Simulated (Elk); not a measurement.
Turning relativity up and down in CaS

```
CELL_PARAMETERS angstrom
0.00000 2.84300 2.84300
2.84300 0.00000 2.84300
2.84300 2.84300 0.00000
ATOMIC_POSITIONS crystal
Ca 0.00000 0.00000 0.00000
S 0.50000 0.50000 0.50000
```

The cell is entry 1011236 of the Crystallography Open Database, unrelaxed; the entry departs somewhat from later or room-temperature determinations.

Level of theory: DFT with PBEsol, scalar-relativistic, in Elk 11.2.3 (with local patches); a Γ-centred 10×10×10 k mesh, Fermi–Dirac smearing of 0.054 eV, R·Kmax = 7.5, lmax = 8, sphere radii Ca 2.64, S 2.42 bohr, no spin polarisation. all-electron APW+lo with Dirac cores.

The Elk basis is close to the shipped one, so empty levels can be off by a tenth of an eV or more.

The speed of light is multiplied by the factor in the first column at a fixed cell: 100 is the non-relativistic limit, and factors under 1 make relativity stronger than in nature. Core levels are depths below the Fermi level (valence top where gapped); d and s states are counted within 12 eV under the Fermi level.

| c/c0 | gap (eV) | Ca 2s (eV) | Ca 2p splitting (eV) | filled s in the sphere (e) | sphere electrons − Z, Ca |
| --- | --- | --- | --- | --- | --- |
| 0.75 | ? | ? | 6.60 | 0.11 | -1.539 |
| 1 | 2.24 | 405.5 | 3.68 | 0.11 | -1.538 |
| 1.15 | 2.24 | 404.6 | ? | 0.11 | -1.538 |
| 5 | 2.22 | 401.9 | 0.15 | 0.11 | -1.537 |
| 100 | 2.22 | 401.8 | 0.00 | 0.11 | -1.537 |

Task: What belongs in the row "1.15", column "Ca 2p splitting (eV)"?

Result: 2.78.

Task: What belongs in the row "0.75", column "Ca 2s (eV)"?

Result: 408.5.

Task: What belongs in the row "0.75", column "gap (eV)"?

Result: 2.26.

Task: How does the Ca 2p splitting scale with c?

Result: From c/c0 = 0.75 to 5 it falls from 6.60 to 0.15 eV, a power of c^-2.01. First-order theory gives c^−2, which holds well here.

Run times: 4 timed runs behind this (inputs of 2 atoms) took 23 to 24 s of wall time each, on one thread of Arm Neoverse N1. Launch command: `OMP_NUM_THREADS=1 elk`. The hosts were shared, so the times are rough.
